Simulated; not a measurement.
**TiSi: a faulty run and its cure**

The input below was meant for crystalline TiSi, with PBEsol, plane waves and PAW.

```yaml
crystal:
  lattice:
    - [3.798949, 0.0, 0.0]
    - [0.0, 1.806697, 2.139481]
    - [0.0, -1.806697, 2.139481]
  atoms:
    - { symbol: Ti, position: [0.0, 0.0, 0.1919] }
    - { symbol: Si, position: [1.8995, 0.0, 2.3819] }
basis:
  ecutwfc: 420
kpoints:
  mp_grid: { grid: [6, 8, 8] }
hamiltonian:
  xc: pbesol
scf:
  occupations: { method: gaussian, width: 0.1 }
  max_iter: 79
output:
  forces: true
  stress: true
  eigenvalues: true
```

Command:

```bash
dft run input.yaml --threads 1 --pin off --max-ram 2560MiB --backend cpu --events-out ev --progress --plain --runs-dir out
```

The program printed (HF is the Harris–Foulkes energy, dr2 the density residual in eV):

```text
Basis set: ecut = 420 eV, 573 PW (Γ), exchange–correlation on 54×40×40 points (8 copies of the dense FFT grid, shifted against one another)
Bands: 12, of which v1, the nominal top of the filled ones, is band 8 counted from 1 (7 counted from 0)
Symmetry: 1 space group operations
Space group: P1 (ITA 1), of the structure as read, at distance tolerance 3.1e-5 Å
k-points: 196 of 384 (time reversal used)
PAW frozen core: Ti, regenerated for the run's functional, and the local potential with it (the file was generated under x = pbe(κ = 0.804, μ = 0.2195), c = pbe(β = 0.0667))
PAW frozen core: Si, regenerated for the run's functional, and the local potential with it (the file was generated under x = pbe(κ = 0.804, μ = 0.2195), c = pbe(β = 0.0667))
Initial density: superposition of atomic densities, corrected by the library's trained network
SCF iter   1: HF=-22384.002171 eV  Δρ=9.23e0  dr2=1.87e4
SCF iter   2: HF=-6802.281611 eV  Δρ=4.38e0  dr2=4.35e3
SCF iter   3: HF=-3296.933311 eV  Δρ=2.02e0  dr2=1.24e3
SCF iter   4: HF=-2871.174816 eV  Δρ=8.44e-1  dr2=1.47e2
   ...
SCF iter  12: HF=-2815.799068 eV  Δρ=2.15e-4  dr2=1.35e-5
SCF iter  13: HF=-2815.799067 eV  Δρ=2.00e-5  dr2=8.34e-8
SCF iter  14: F=-2815.799067 eV  HF=-2815.799067 eV  Δρ=6.81e-6  dr2=8.09e-9
SCF 1 converged in 14 iterations: F = -2815.799067 eV  dr2 = 8.09e-9
SCF converged after 14 iterations
Free energy (F): -2815.799067 eV
E sigma→0 (E₀):  -2815.795529 eV
Entropy (-TS):   -0.007076 eV (-3.538 meV/atom)
Fermi energy:    8.824756 eV
--- Forces (eV/Å), atoms counted from 1 ---
  atom   1  Ti   671.64401080   602.87238950  -712.45492647
  atom   2  Si  -671.64458620  -602.87214466   712.45491884
--- Stress (GPa, compression-positive) ---
     1384.832941    1256.258509   -1484.543259
     1256.258450    1120.170985   -1338.694487
    -1484.543189   -1338.694500    1575.994652
  P = ⅓ Tr σ = 1360.3329 GPa (13603.329 kbar)
```

**Question.** The run converged, but its numbers aren't those of the intended crystal and state. Why?

**Answer.** The fault is Cartesian positions typed as fractional ones. The positions, taken modulo the cell, no longer form the crystal. The cure is fractional positions.

The change to the input (which also takes the mesh and iteration limit of the reference run):

```diff
 crystal:
   atoms:
-    - { symbol: Ti, position: [0.0, 0.0, 0.1919] }
-    - { symbol: Si, position: [1.8995, 0.0, 2.3819] }
+    - { symbol: Ti, position: [0.0, 0.044836, 0.044836] }
+    - { symbol: Si, position: [0.5, 0.556664, 0.556664] }
 kpoints:
-  mp_grid: { grid: [6, 8, 8] }
+  mp_grid: { grid: [12, 16, 16] }
 scf:
-  max_iter: 79
```

Result of the mended run: no gap, a largest force of 0.036 eV/Å. The faulty run's energy lay 140 eV per atom higher.

The mended run took 45 s on 1 thread of Intel(R) Xeon(R) Processor @ 2.50GHz (Skylake/Cascade Lake) (shared host), peak memory 0.52 GiB.